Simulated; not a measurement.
The system is FeGe2.

```xyz
6
Lattice="-2.9596 2.9596 2.4514 2.9596 -2.9596 2.4514 2.9596 2.9596 -2.4514" Properties=species:S:1:pos:R:3 pbc="T T T"
Ge   -0.9168    2.0427    2.4514
Ge    2.0427    0.9168    2.4514
Ge    0.9168    2.0427    0.0000
Ge    3.8764    0.9168    0.0000
Fe    0.0000    0.0000    1.2257
Fe    0.0000    0.0000    3.6771
```

The cell is a database's computed one.

Base run:

| Quantity | Value |
| --- | --- |
| Program | unnamed code |
| Functional | r2SCAN |
| Potentials or basis | all-electron LAPW, scalar-relativistic |
| Cutoff | 293 eV (chosen from the basis error) |
| Basis error allowed | 0.002 eV/atom |
| k mesh | 7 × 7 × 7 |
| Occupations | fermi-dirac, width 0.05 eV |
| Spin | collinear spin, ferromagnetic start |
| Starting moments | [0.0, 0.0, 0.0, 0.0, 3.0, 3.0] μB |

Its results: pressure 0.6 GPa; net moment 3.40 μB per cell; site moments Ge -0.09; Fe +2.02 μB; largest force 0.039 eV/Å.

Q: The run is repeated on the same cell with these changes: functional from r2SCAN to PBEsol. What comes out?

A: Pressure -5.4 GPa; net moment 2.40 μB per cell; site moments Ge -0.04; Fe +1.34 μB; largest force 0.152 eV/Å.

Wall-clock times with 6 atoms in the input: PBEsol band structure, 97 s; r2SCAN band structure, 2.4 min. They ran on 4 threads of Intel Xeon at 2.5 GHz (Skylake/Cascade Lake). Each time covers all that its run computed. The hosts were shared, so the times are rough. The program was a development build.
